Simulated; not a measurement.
The system is CoH.

```
Co H
1.0
     0.00000    1.84296    1.84296
     1.84296    0.00000    1.84296
     1.84296    1.84296    0.00000
Co H
1 1
Cartesian
  0.0000 0.0000 0.0000
  1.8430 1.8430 1.8430
```

The cell comes from a database or a generator and needn't be the stable form of this composition.

Base run:

```yaml
Program: an electronic-structure code
Functional: LDA
Potentials_or_basis: all-electron LAPW, scalar-relativistic
Cutoff: 319 eV (chosen from the basis error)
Basis_error_allowed: 0.001 eV/atom
k_mesh: 12 × 12 × 12
Occupations: gaussian, width 0.02 eV
Spin: collinear spin, ferromagnetic start
Starting_moments: "[2.0, 0.0] μB"
```

Its results: band gap on the k mesh none (metal or under the smearing width); pressure -13.6 GPa; net moment 1.13 μB per cell; site moments Co +1.18; H -0.01 μB.

Task: The run is repeated on the same cell with these changes: functional from LDA to PBE; occupations from gaussian, width 0.02 eV to gaussian, width 0.05 eV. What comes out?

Result: Band gap on the k mesh none (metal or under the smearing width); pressure 2.6 GPa; net moment 1.16 μB per cell; site moments Co +1.22; H -0.01 μB.

Wall time of the runs with 2 atoms in the input: LDA single point, 6.4 s; PBE single point, 7.1 s. They ran on 2 threads of Arm Neoverse V2. The times give a sense of scale, and aren't a controlled comparison. The hosts were shared, and the program was a development build.
